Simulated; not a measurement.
# Notes on YBi2IO4

```xyz
8
Lattice="3.8693 0.0000 0.0000 0.0000 3.8693 0.0000 0.0000 0.0000 9.4823" Properties=species:S:1:pos:R:3 pbc="T T T"
Bi    1.9346    1.9346    7.0302
Bi    1.9346    1.9346    2.4521
Y     0.0000    0.0000    0.0000
I     0.0000    0.0000    4.7412
O     1.9346    0.0000    8.1358
O     0.0000    1.9346    8.1358
O     1.9346    0.0000    1.3465
O     0.0000    1.9346    1.3465
```

Level: PBE, no spin polarisation; 420 eV; 7×7×3 Γ-centred mesh; fermi-dirac occupations (width 0.1 eV); the program, fixed geometry.

Forces: The largest is on Bi1 (and as large on other atoms): 0.40 eV/Å, components (0.00, 0.00, -0.40). It makes 120° with the line to a nearest neighbour, O5 at 2.23 Å.
Band edges: Within 0.7 eV of the edges, the states project mainly on I p (43 %) and O p (43 %) below the gap and on Bi p (74 %) above it.
Stress: The pressure is 6.2 GPa (compression positive), so with the atoms held at these fractions the cell would first expand.
Electronic structure: The gap is 1.58 eV, indirect (the least direct gap found is 2.04 eV).

Origin: a database entry at a rescaled volume. Caveats: no spin-orbit coupling, which can shift this gap by tenths of an eV.

Timing: the run behind this (8 atoms in its input) took 74 s of wall time on one thread (processor not recorded). The program was a development build.
